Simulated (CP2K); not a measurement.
# BeSe under changes of volume

One of the cells (16.290 Å³/atom); the others are scaled copies at fixed shape and fractional positions:

```xyz
2
Lattice="3.5850 0.0000 0.0000 1.7925 3.1047 0.0000 1.7925 1.0349 2.9272" Properties=species:S:1:pos:R:3 pbc="T T T"
Se    5.3775    3.1047    2.1954
Be    0.0000    0.0000    0.0000
```

- Program: CP2K 2026.2
- Functional: LDA
- Potentials or basis: GTH_POTENTIALS Se GTH-PADE-q6, Be GTH-PADE-q4; TZVP-MOLOPT-PBE-GTH basis
- Density cutoff: 11565 eV
- k mesh: 9 × 9 × 9
- Occupations: fermi-dirac, width 0.0259 eV
- Spin: no spin polarisation

```csv
volume (Å³/atom),energy over the lowest point (meV/atom),pressure (GPa),gap on the mesh (eV)
15.313,35.32,8.6,3.18
15.639,?,?,?
15.965,9.52,4.2,3.30
16.290,2.91,2.3,3.35
16.616,0.00,0.6,3.40
16.942,0.47,-1.0,3.45
17.268,3.97,-2.4,3.49
```

Question: What does the run at 15.639 Å³/atom give?

Answer: Energy over the lowest point 20.18 meV/atom; pressure 6.3 GPa; gap on the mesh 3.24 eV.

Worked out: A Birch-Murnaghan fit of order 3 (a polynomial in V^(-2/3)) to the other rows has its minimum at 16.73 Å³/atom with B0 = V·E''(V) = 82 GPa and B' = 3.8. It gives 20.18 meV/atom at 15.639 Å³/atom, against the run's 20.18, and -dE/dV = 6.3 GPa, against 6.3. A straight line through the other rows of the gap, of slope 2.59 eV per unit of ln V, gives 3.24 eV, against the run's 3.24.

Energies are extrapolated to zero smearing.

Caveats: an odd mesh through Γ misses points on the zone boundary, where band edges often lie; the basis of atomic orbitals isn't converged, which shifts pressures, moduli and gaps. Spin-orbit coupling on Se is left out.

Cost: 7 timed runs behind this (LDA single point; inputs of 2 atoms) took 11 to 14 s of wall time each (median 12 s), on one thread of Arm Neoverse V1. Launch command: `OMP_NUM_THREADS=1 cp2k.psmp -i bese_eos.inp -o bese_eos.out`. The hosts were shared with other jobs.
